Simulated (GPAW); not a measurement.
The system is Sr3SnO.

```xyz
5
Lattice="5.1200 0.0000 0.0000 0.0000 5.1200 0.0000 0.0000 0.0000 5.1200" Properties=species:S:1:pos:R:3 pbc="T T T"
Sn    0.0000    0.0000    0.0000
Sr    2.5600    2.5600    0.0000
Sr    2.5600    0.0000    2.5600
Sr    0.0000    2.5600    2.5600
O     2.5600    2.5600    2.5600
```

| Item | Value |
| --- | --- |
| Program | GPAW 26.7.0 |
| Task | relaxation of cell and atoms |
| Functional | BLYP |
| Dispersion | D4 |
| Potentials or basis | PAW data sets generated in the run's folder for this functional |
| Cutoff | 800 eV |
| Basis | pw |
| k mesh | 5 × 5 × 5 |
| Occupations | fermi-dirac, width 0.05 eV |
| Spin | no spin polarisation |

At the start: pressure 1.2 GPa; volume 26.84 Å³/atom.

Problem. How do energy, volume and symmetry change on relaxing?

Solution. Over 3 steps the energy falls by 2.7 meV/atom and the volume is 27.52 Å³/atom (+2.5 %); space group Pm-3m (No. 221, to 0.05 Å).

Step by step:
```csv
step,energy change (eV),largest force (eV/Å),pressure (GPa),volume (Å³)
1,0.0000,0.0000,1.23,134.22
2,-0.0018,0.0000,1.14,134.45
3,-0.0136,0.0000,0.03,137.61
```

Final structure:
```
CELL_PARAMETERS angstrom
5.16283 0.00000 0.00000
0.00000 5.16283 0.00000
0.00000 0.00000 5.16283
ATOMIC_POSITIONS crystal
Sn 0.00000 0.00000 0.00000
Sr 0.50000 0.50000 0.00000
Sr 0.50000 0.00000 0.50000
Sr 0.00000 0.50000 0.50000
O 0.50000 0.50000 0.50000
```

Caveat: the real-space grid changes only in steps as the cell moves; pairwise dispersion overbinds metals, which lowers pressure and volume.

The BLYP+D4 cell relaxation behind this (5 atoms in its input) took 2.2 min (wall time) on one thread of Intel Xeon Platinum 8375C (Ice Lake). The host was shared, so the time is rough.
